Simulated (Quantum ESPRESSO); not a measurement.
# TePb (Fm-3m): modes at Γ and the response to a field

Aim: the zone-centre modes of TePb (Fm-3m).

Program: Quantum ESPRESSO 7.5. Level of theory: DFT LDA, scalar-relativistic, plane waves, GBRV ultrasoft pseudopotentials. Results are calculated unless marked as measured.

The experiments to compare with:

For PbTe, rocksalt (melt-grown single-crystal fragment, about 42 um across, 125 K), “Correlated local dipoles in PbTe” (2017, arxiv:1709.02863) gives, by single-crystal x-ray diffraction: lattice constant a (cubic lattice constant a at 125 K) 6.4397 ± 0.0001 Å.

For PbTe, rock salt (bulk crystal, 5 K), “Lattice Properties of PbX (X = S, Se, Te): Experimental Studies and ab initio Calculations Including Spin-Orbit Effects” (2008, arxiv:0808.3152) quotes earlier work: infrared mode (TO at Gamma) 18 cm⁻¹ [soft, strongly anharmonic mode near a ferroelectric instability].

**1. Starting point**

Symmetry: Fm-3m, No. 225, cubic system. Conventional cell: a = 6.462 Å, b = 6.462 Å, c = 6.462 Å, α = 90.00°, β = 90.00°, γ = 90.00°. Te has 6 Pb at 3.23 Å nearest. Pb has 6 Te at 3.23 Å nearest. Farther neighbours and most contacts between anions are not listed.

Coordinates:

```cif
data_structure
_symmetry_space_group_name_H-M 'P 1'
_symmetry_Int_Tables_number 1
_cell_length_a 4.5693
_cell_length_b 4.5693
_cell_length_c 4.5693
_cell_angle_alpha 60.000
_cell_angle_beta 60.000
_cell_angle_gamma 60.000
_cell_volume 67.46
loop_
_atom_site_label
_atom_site_type_symbol
_atom_site_fract_x
_atom_site_fract_y
_atom_site_fract_z
_atom_site_occupancy
Te1 Te 0.50000 0.50000 0.50000 1
Pb2 Pb 0.00000 0.00000 0.00000 1
```

**2. A first look**

Before anything dear is run, a loose run with smearing shows whether this is a metal and how far the cell is from rest.

The input, probe.in:

```
&CONTROL
  calculation = 'scf'
  prefix      = 'x'
  outdir      = './tmp'
  pseudo_dir  = './pseudo'
  tprnfor     = .true.
  tstress     = .true.
  verbosity   = 'high'
/
&SYSTEM
  ibrav       = 2
  celldm(1)   = 12.21141022
  nat         = 2
  ntyp        = 2
  ecutwfc     = 50.0
  ecutrho     = 400.0
  occupations = 'smearing'
  smearing    = 'gaussian'
  degauss     = 0.01
/
&ELECTRONS
  conv_thr         = 1.0d-07
  mixing_beta      = 0.7
  electron_maxstep = 100
/
ATOMIC_SPECIES
 Te    127.6000  Te.upf
 Pb    207.2000  Pb.upf
ATOMIC_POSITIONS crystal
 Te     0.500000000   0.500000000   0.500000000
 Pb     0.000000000   0.000000000   0.000000000
K_POINTS automatic
 6 6 6 0 0 0
```

The run is started by

```console
$ OMP_NUM_THREADS=1 mpirun -n 4 pw.x -nk 4 -in probe.in > probe.out
```

The program printed:

```text
[banners, grids, parts of the stress and lines that vanish by symmetry left out]
Program PWSCF v.7.5
     bravais-lattice index     =            2
     lattice parameter (alat)  =      12.2114  a.u.
[...]
kinetic-energy cutoff     =      50.0000  Ry
     charge density cutoff     =     400.0000  Ry
     scf convergence threshold =      1.0E-07
[...]
Exchange-correlation= SLA  PZ   NOGX NOGC
                           (   1   1   0   0   0   0   0)
[...]
48 Sym. Ops., with inversion, found
[...]
(     0          1          0      )
                  (     0          0          1      )
[...]
(  0.0000000  1.0000000  0.0000000 )
                  (  0.0000000  0.0000000  1.0000000 )
[...]
(     1          0         -1      )
                  (     0          0         -1      )
[...]
(     0          1         -1      )
                  (     0          1          0      )
[...]
( -1.0000000  0.0000000  0.0000000 )
                  (  0.0000000  1.0000000  0.0000000 )
[...]
number of k points=    16  Gaussian smearing, width (Ry)=  0.0100
[...]
c_bands:  1 eigenvalues not converged
[...]
End of self-consistent calculation
[...]
the Fermi energy is     7.4217 ev
!    total energy              =    -190.62323833 Ry
[...]
convergence has been achieved in   7 iterations
[...]
atom    1 type  1   force =    -0.00000000   -0.00000000   -0.00000000
     atom    2 type  2   force =    -0.00000000   -0.00000000   -0.00000000
[...]
Total force =     0.000000     Total SCF correction =     0.000000
[...]
total   stress  (Ry/bohr**3)                   (kbar)     P=      -18.47
[...]
XML data file, charge density, pseudopotentials, collected wavefunctions

   JOB DONE.
```

The job ended after 5.5 s (4 MPI ranks of Arm Neoverse V1, shared host).

Read from the output:

| Quantity | Value |
| --- | --- |
| volume per atom | 33.73 Å³ |
| pressure | -1.847 GPa |
| gap on the k-mesh | 0.6235 eV |

A gap of 0.62 eV opens on this mesh, so the crystal is taken as an insulator; the start stands at -1.8 GPa.

**3. Relaxation**

The relaxation runs at a cutoff a fifth above that of the response, since stress converges more slowly with the basis than frequencies do. Forces and stress are brought to rest with tight thresholds.

The input, relax.in:

```
&CONTROL
  calculation   = 'vc-relax'
  prefix        = 'x'
  outdir        = './tmp'
  pseudo_dir    = './pseudo'
  tprnfor       = .true.
  tstress       = .true.
  forc_conv_thr = 2.0d-05
  etot_conv_thr = 1.0d-07
  nstep         = 40
/
&SYSTEM
  ibrav       = 2
  celldm(1)   = 12.21141022
  nat         = 2
  ntyp        = 2
  ecutwfc     = 60
  ecutrho     = 480.0
  occupations = 'fixed'
  nbnd        = 12
/
&ELECTRONS
  conv_thr         = 1.0d-11
  mixing_beta      = 0.7
  electron_maxstep = 100
/
&IONS
/
&CELL
  press_conv_thr = 0.2
/
ATOMIC_SPECIES
 Te    127.6000  Te.upf
 Pb    207.2000  Pb.upf
ATOMIC_POSITIONS crystal
 Te     0.500000000   0.500000000   0.500000000
 Pb     0.000000000   0.000000000   0.000000000
K_POINTS automatic
 8 8 8 0 0 0
```

The run is started by

```console
$ OMP_NUM_THREADS=1 mpirun -n 4 pw.x -nk 4 -in relax.in > relax.out
```

The program printed:

```text
[banners, grids, parts of the stress and lines that vanish by symmetry left out]
[banner, memory and clock lines left out]
Program PWSCF v.7.5

[...]
kinetic-energy cutoff     =      60.0000  Ry
     charge density cutoff     =     480.0000  Ry
     scf convergence threshold =      1.0E-11
[...]
energy convergence thresh.=      1.0E-07
     force convergence thresh. =      2.0E-05
     press convergence thresh. =      2.0E-01
     Exchange-correlation= SLA  PZ   NOGX NOGC
                           (   1   1   0   0   0   0   0)
[...]
48 Sym. Ops., with inversion, found
[...]
number of k points=    29
[...]
c_bands:  5 eigenvalues not converged
     c_bands:  3 eigenvalues not converged
     c_bands:  4 eigenvalues not converged
     c_bands:  3 eigenvalues not converged
[...]
End of self-consistent calculation
[...]
highest occupied, lowest unoccupied level (ev):     7.1103    7.7338
!    total energy              =    -190.62322934 Ry
[...]
convergence has been achieved in  12 iterations
[...]
atom    1 type  1   force =     0.00000000    0.00000000    0.00000000
     atom    2 type  2   force =     0.00000000    0.00000000    0.00000000
     Total force =     0.000000     Total SCF correction =     0.000000
[...]
total   stress  (Ry/bohr**3)                   (kbar)     P=      -18.49
[...]
number of bfgs steps    =   0
[...]
CELL_PARAMETERS (alat= 12.21141022)
[...]
ATOMIC_POSITIONS (crystal)
Te               0.5000000000        0.5000000000        0.5000000000
Pb               0.0000000000        0.0000000000        0.0000000000
[...]
New effective cutoffs (rho, wfc):  482.75   60.38
[...]
End of self-consistent calculation
[...]
highest occupied, lowest unoccupied level (ev):     7.2526    7.8558
!    total energy              =    -190.62370626 Ry
[...]
convergence has been achieved in   9 iterations
[...]
atom    1 type  1   force =    -0.00000000    0.00000000   -0.00000000
     atom    2 type  2   force =     0.00000000    0.00000000    0.00000000
     Total force =     0.000000     Total SCF correction =     0.000000
[...]
total   stress  (Ry/bohr**3)                   (kbar)     P=      -14.58
[...]
number of bfgs steps    =   1
[...]
CELL_PARAMETERS (alat= 12.21141022)
[...]
ATOMIC_POSITIONS (crystal)
Te               0.5000000000        0.5000000000        0.5000000000
Pb               0.0000000000        0.0000000000        0.0000000000
[...]
New effective cutoffs (rho, wfc):  487.35   60.95
[...]
End of self-consistent calculation
[...]
highest occupied, lowest unoccupied level (ev):     7.4700    8.0415
!    total energy              =    -190.62420320 Ry
[...]
convergence has been achieved in  11 iterations
[...]
atom    1 type  1   force =     0.00000000    0.00000000   -0.00000000
     atom    2 type  2   force =     0.00000000    0.00000000    0.00000000
     Total force =     0.000000     Total SCF correction =     0.000000
[...]
total   stress  (Ry/bohr**3)                   (kbar)     P=       -8.36
[...]
number of bfgs steps    =   2
[...]
CELL_PARAMETERS (alat= 12.21141022)
[...]
ATOMIC_POSITIONS (crystal)
[...]
New effective cutoffs (rho, wfc):  493.48   61.72
[...]
End of self-consistent calculation
[...]
highest occupied, lowest unoccupied level (ev):     7.7632    8.2906
!    total energy              =    -190.62441637 Ry
[...]
convergence has been achieved in  13 iterations
[...]
atom    1 type  1   force =    -0.00000000   -0.00000000    0.00000000
     atom    2 type  2   force =     0.00000000    0.00000000    0.00000000
     Total force =     0.000000     Total SCF correction =     0.000000
[...]
total   stress  (Ry/bohr**3)                   (kbar)     P=        0.52
[...]
number of bfgs steps    =   3
[...]
CELL_PARAMETERS (alat= 12.21141022)
[...]
ATOMIC_POSITIONS (crystal)
[...]
New effective cutoffs (rho, wfc):  493.12   61.67
[...]
End of self-consistent calculation
[...]
highest occupied, lowest unoccupied level (ev):     7.7460    8.2760
!    total energy              =    -190.62441718 Ry
[...]
convergence has been achieved in   8 iterations
[...]
atom    1 type  1   force =     0.00000000    0.00000000    0.00000000
     atom    2 type  2   force =    -0.00000000   -0.00000000    0.00000000
     Total force =     0.000000     Total SCF correction =     0.000000
[...]
total   stress  (Ry/bohr**3)                   (kbar)     P=       -0.02
[...]
number of bfgs steps    =   4
[...]
small trust_radius: resetting bfgs history
[...]
CELL_PARAMETERS (alat= 12.21141022)
[...]
ATOMIC_POSITIONS (crystal)
[...]
New effective cutoffs (rho, wfc):  493.13   61.67
[...]
End of self-consistent calculation
[...]
highest occupied, lowest unoccupied level (ev):     7.7461    8.2761
!    total energy              =    -190.62441718 Ry
[...]
convergence has been achieved in   3 iterations
[...]
atom    1 type  1   force =     0.00000000    0.00000000    0.00000000
     atom    2 type  2   force =     0.00000000    0.00000000    0.00000000
     Total force =     0.000000     Total SCF correction =     0.000000
[...]
total   stress  (Ry/bohr**3)                   (kbar)     P=       -0.01
[...]
bfgs converged in   6 scf cycles and   5 bfgs steps
[...]
End of BFGS Geometry Optimization
     Final enthalpy           =    -190.6244171795 Ry
     File ./tmp/x.bfgs deleted, as requested
[...]
CELL_PARAMETERS (alat= 12.21141022)
[...]
ATOMIC_POSITIONS (crystal)
Te               0.5000000000        0.5000000000        0.5000000000
Pb              -0.0000000000        0.0000000000       -0.0000000000
[...]
Final scf calculation at the relaxed structure.
[...]
kinetic-energy cutoff     =      60.0000  Ry
     charge density cutoff     =     480.0000  Ry
     scf convergence threshold =      1.0E-13
[...]
press convergence thresh. =      2.0E-01
     Exchange-correlation= SLA  PZ   NOGX NOGC
                           (   1   1   0   0   0   0   0)
[...]
48 Sym. Ops., with inversion, found
[...]
number of k points=    29
[...]
c_bands:  1 eigenvalues not converged
     c_bands:  2 eigenvalues not converged
[...]
End of self-consistent calculation
[...]
highest occupied, lowest unoccupied level (ev):     7.7461    8.2761
!    total energy              =    -190.62439251 Ry
[...]
convergence has been achieved in  15 iterations
[...]
atom    1 type  1   force =     0.00000000    0.00000000    0.00000000
     atom    2 type  2   force =     0.00000000    0.00000000   -0.00000000
     Total force =     0.000000     Total SCF correction =     0.000000
[...]
total   stress  (Ry/bohr**3)                   (kbar)     P=        0.07
[...]
XML data file, charge density, pseudopotentials, collected wavefunctions
```

Run time: 94 s. Hardware: 4 MPI ranks; 6.3 min of CPU time.

Relaxation path:

```tsv
step	energy less that of the first step (eV)	largest force (eV/Å)	pressure (GPa)	volume (Å³)
1	0.0000	0.0000	-1.85	67.46
2	-0.0065	0.0000	-1.46	66.83
3	-0.0132	0.0000	-0.84	65.88
4	-0.0161	0.0000	0.05	64.66
5	-0.0162	0.0000	0.00	64.73
6	-0.0162	0.0000	0.00	64.73
7	-0.0158	0.0000	0.01	64.73
```

```tsv
conventional cell, symmetrised	before	after	change
a (Å)	6.462	6.374	-1.4 %
b (Å)	6.462	6.374	-1.4 %
c (Å)	6.462	6.374	-1.4 %
volume (Å³/atom)	33.73	32.36	-4.1 %
```

The relaxed structure:

```
Te Pb
1.0
    -3.18677    0.00000    3.18677
     0.00000    3.18677    3.18677
    -3.18677    3.18677    0.00000
Te Pb
1 1
Direct
  0.50000 0.50000 0.50000
  0.00000 0.00000 0.00000
```

The last row of the table of steps is pw.x's closing run on a basis chosen anew for the final cell, so its energy can jump.

Read from the output:

| Property | Result |
| --- | --- |
| volume per atom | 32.36 Å³ |
| pressure | 0.007000 GPa |
| gap on the k-mesh | 0.5300 eV |

The volume changes by -4.1 % from the cell with which this run began.

**4. Ground state**

The response is built on this ground state, so it is converged far tighter than an energy would need. With a gap, occupations are fixed, which also allows the response to an electric field.

The input, scf.in:

```
&CONTROL
  calculation = 'scf'
  prefix      = 'x'
  outdir      = './tmp'
  pseudo_dir  = './pseudo'
  tprnfor     = .true.
  tstress     = .true.
/
&SYSTEM
  ibrav       = 2
  celldm(1)   = 12.04424385
  nat         = 2
  ntyp        = 2
  ecutwfc     = 50.0
  ecutrho     = 400.0
  occupations = 'fixed'
  nbnd        = 12
/
&ELECTRONS
  conv_thr         = 1.0d-12
  mixing_beta      = 0.7
  electron_maxstep = 100
/
ATOMIC_SPECIES
 Te    127.6000  Te.upf
 Pb    207.2000  Pb.upf
ATOMIC_POSITIONS crystal
 Te     0.500000000   0.500000000   0.500000000
 Pb     0.000000000   0.000000000   0.000000000
K_POINTS automatic
 8 8 8 0 0 0
```

The run is started by

```console
$ OMP_NUM_THREADS=1 mpirun -n 4 pw.x -nk 4 -in scf.in > scf.out
```

The program printed:

```text
[banners, grids, parts of the stress and lines that vanish by symmetry left out]
[banner, memory and clock lines left out]
Program PWSCF v.7.5

[...]
kinetic-energy cutoff     =      50.0000  Ry
     charge density cutoff     =     400.0000  Ry
     scf convergence threshold =      1.0E-12
[...]
Exchange-correlation= SLA  PZ   NOGX NOGC
                           (   1   1   0   0   0   0   0)
[...]
48 Sym. Ops., with inversion, found
[...]
number of k points=    29
[...]
c_bands:  2 eigenvalues not converged
     c_bands:  2 eigenvalues not converged
[...]
End of self-consistent calculation
[...]
highest occupied, lowest unoccupied level (ev):     7.7461    8.2762
!    total energy              =    -190.62432257 Ry
[...]
convergence has been achieved in  15 iterations
[...]
atom    1 type  1   force =     0.00000000    0.00000000   -0.00000000
     atom    2 type  2   force =    -0.00000000   -0.00000000    0.00000000
     Total force =     0.000000     Total SCF correction =     0.000000
[...]
total   stress  (Ry/bohr**3)                   (kbar)     P=       -0.04
[...]
XML data file, charge density, pseudopotentials, collected wavefunctions
```

The job ended after 15 s (4 MPI ranks).

This step gave:

```yaml
pressure: -0.004 GPa
gap_on_the_k_mesh: 0.5301 eV
```

The cell stands at -0.004 GPa, close enough for phonons.

(Part 1 of 4 ends here.)

[Host names and launcher messages were left out of these logs when they were recorded.]

[Logs are printed without paths, hosts, clocks, repeated set-up lines and the standing remarks that a program may print on its own settings, such as how far it seeks lower states.]

[Hosts, paths, dates, database ids (printed as entryN), source tags and the programs' standing remarks are cut or masked in the printed files.]
